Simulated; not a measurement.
A plane-wave DFT run (scalar-relativistic PAW potentials unless the input names others): input and command.

```yaml
crystal:
  lattice:
    - [2.6994428581, 0.0, 0.0]
    - [-1.349721429, 2.3377860912, 0.0]
    - [0.0, 0.0, 4.7990779179]
  atoms:
    - { symbol: Ag, position: [0.3333333333, 0.6666666667, 0.25] }
    - { symbol: Ag, position: [0.6666666667, 0.3333333333, 0.75] }
basis:
  ecutwfc: 420
kpoints:
  mp_grid: { grid: [24, 24, 12] }
hamiltonian:
  xc: pbe
scf:
  occupations: { method: fixed }
  max_iter: 60
output:
  forces: true
  eigenvalues: true
  stress: true
```

```bash
dft run input.yaml --threads 2 --pin off --max-ram 5120MiB --backend cpu --events-out ev --progress --plain --runs-dir out
```

Abridged log:
```
Pseudopotentials: kind: paw
Pseudopotential: Ag, paw, valence charge 19, recommended cutoff 420 eV (normal)
Functional definition: PBE
Crystal: 2 atoms, lattice volume = 30.286 Å³
Basis set: ecut = 420 eV, 599 PW (Γ), exchange–correlation on 40×40×72 points (8 copies of the dense FFT grid, shifted against one another)
Bands: 23, of which v1, the nominal top of the filled ones, is band 19 counted from 1 (18 counted from 0)
Symmetry: 24 space group operations
Space group: P63/mmc (ITA 194), of the structure as read, at distance tolerance 3.1e-5 Å
k-points: 427 of 6912
Initial density: superposition of atomic densities (neutral atoms: chi_scale 0, normalization atom), corrected by the library's trained network
Initial wavefunctions: pseudopotential atomic-orbital guess
Functional: x = pbe(κ = 0.804, μ = 0.21951497), c = pbe(β = 0.06672455)
SCF iter   1: F=—  HF=-15179.043642 eV  |F-HF|=—  |Δ(HF+E_count)|=         —  Δρ=1.59e-2  dr2=5.35e-2  ethr=1.77e-3  ⟨swp⟩=4.0  Hψ=33685  notcnv=0  defer=637
SCF iter   2: F=—  HF=-15179.024112 eV  |F-HF|=—  |Δ(HF+E_count)|=   1.95e-2  Δρ=6.11e-3  dr2=6.19e-3  ethr=1.41e-4  ⟨swp⟩=2.9  Hψ=21074  notcnv=0  defer=784
SCF iter   3: F=—  HF=-15179.021701 eV  |F-HF|=—  |Δ(HF+E_count)|=   2.41e-3  Δρ=2.49e-3  dr2=1.34e-3  ethr=1.63e-5  ⟨swp⟩=2.0  Hψ=17228  notcnv=0  defer=794
SCF iter   4: F=—  HF=-15179.021314 eV  |F-HF|=—  |Δ(HF+E_count)|=   3.88e-4  Δρ=4.11e-4  dr2=1.30e-5  ethr=3.53e-6  ⟨swp⟩=2.0  Hψ=15257  notcnv=0  defer=793
SCF iter   5: F=—  HF=-15179.021315 eV  |F-HF|=—  |Δ(HF+E_count)|=   1.62e-6  Δρ=1.56e-5  dr2=2.16e-8  ethr=3.43e-8  ⟨swp⟩=2.8  Hψ=17581  notcnv=0  defer=4
SCF iter   6: F=-15179.021315 eV  HF=-15179.021315 eV  |F-HF|=1.67e-10  |Δ(HF+E_count)|=   9.62e-8  Δρ=2.95e-6  dr2=1.33e-9  ethr=5.69e-11  ⟨swp⟩=3.8  Hψ=39035  notcnv=0
SCF 1 converged in 6 iterations: F = -15179.021315 eV  dr2 = 1.33e-9
SCF converged after 6 iterations
Free energy (F): -15179.021315 eV
Harris-Foulkes:  -15179.021315 eV  (|F-HF|=1.67e-10)
Internal energy: -15179.021315 eV  (E = F + TS)
E sigma→0 (E₀):  -15179.021315 eV
Fermi energy:    25.118903 eV
--- Forces (eV/Å), atoms counted from 1 ---
  atom   1  Ag     0.00000000     0.00000000     0.00000000
  atom   2  Ag     0.00000000     0.00000000     0.00000000
--- Stress (GPa, compression-positive) ---
       47.081258       0.000000       0.000000
        0.000000      47.081258       0.000000
        0.000000       0.000000      -0.934444
  P = ⅓ Tr σ = 31.0760 GPa (310.760 kbar)
```

**Question.** What should be changed?

**Answer.** The fault is fixed occupations on a metal: they fill the same number of bands at every k-point, while the true filling differs from point to point (scf.occupations: {"method": "gaussian", "width": 0.15} → {"method": "fixed"}, the first being the value of the sound run). Setting it back cures it. The log, from which this was withheld above, says: «WARN: a fill by count may have filled part of one level: at k-index 5 the highest filled band, 16.686842 eV, and the lowest empty band, 16.686842 eV, stand 0.000e0 eV apart, within the solve's uncertainty, 3.162e-4 eV. If they are one level, whatever splits it, however little, can move the result. A smearing (`scf.occupations.method` with a `width`) well over the split that the run's distortions make …» The run converged all the same, with an energy at zero smearing 825 meV/atom above the reference's, pressure 31.08 GPa, largest force 0.000 eV/Å, no gap on the mesh, so convergence alone doesn't show that an input is right. A reference run from the same start on usual settings converged with pressure 25.71 GPa, largest force 0.000 eV/Å, no gap on the mesh.

The run took 11 s on 2 threads of Intel(R) Xeon(R) Platinum 8259CL CPU @ 2.50GHz (Skylake/Cascade Lake), with other jobs on the host, peak memory 0.53 GiB.